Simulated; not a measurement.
## CrB2 under changes of volume

One of the cells (7.817 Å³/atom); the others are scaled copies at fixed shape and fractional positions:

```xyz
3
Lattice="2.9700 0.0000 0.0000 -1.4850 2.5721 0.0000 0.0000 0.0000 3.0700" Properties=species:S:1:pos:R:3 pbc="T T T"
Cr    0.0000    0.0000    0.0000
B     1.4850    0.8574    1.5350
B     0.0000    1.7147    1.5350
```

* Program: an electronic-structure code
* Functional: LDA
* Potentials or basis: all-electron LAPW, scalar-relativistic
* Cutoff: 298 eV (chosen from the basis error)
* Basis error allowed: 0.002 eV/atom
* k mesh: 10 × 10 × 9
* Occupations: fermi-dirac, width 0.05 eV
* Spin: collinear spin, ferromagnetic start
* Starting moments: [3.0, 0.0, 0.0] μB

```csv
volume (Å³/atom),energy over the lowest point (meV/atom),pressure (GPa),moment (μB per cell)
7.348,0.00,-4.4,0.52
7.505,7.38,-10.3,0.58
7.661,?,?,?
7.817,37.26,-19.7,0.86
7.974,58.32,-23.7,0.99
8.130,82.92,-27.0,1.14
8.286,110.76,-30.3,1.24
```

Question: What does the run at 7.661 Å³/atom give?

Answer: Energy over the lowest point 20.21 meV/atom; pressure -15.4 GPa; moment 0.69 μB per cell.

Worked out: A Birch-Murnaghan fit of order 3 (a polynomial in V^(-2/3)) to the other rows has its minimum at 7.23 Å³/atom, just outside them, with B0 = V·E''(V) = 302 GPa and B' = 4.7 at fixed shape and positions, which overstates the stiffness. It gives 20.04 meV/atom at 7.661 Å³/atom, against the run's 20.21, and -dE/dV = -15.3 GPa, against -15.4. A parabola through the other rows of the moment, of slope 0.778 μB per Å³/atom there, gives 0.73 μB, against the run's 0.69.

Energies are extrapolated to zero smearing.

Caveats: a cell with one magnetic atom can't hold antiferromagnetic order, which such compounds often take.

Run times: 7 timed runs behind this (LDA single point; inputs of 3 atoms) needed 3.7 to 4.3 s of wall time each (median 3.9 s), on 4 threads of Intel Xeon 6975P-C (Granite Rapids). Launch command: `dft run input.yaml --threads 4 --pin off --max-ram 12288MiB --backend cpu --events-out ev --progress --plain --runs-dir out`. The hosts were shared, and the program was a development build.
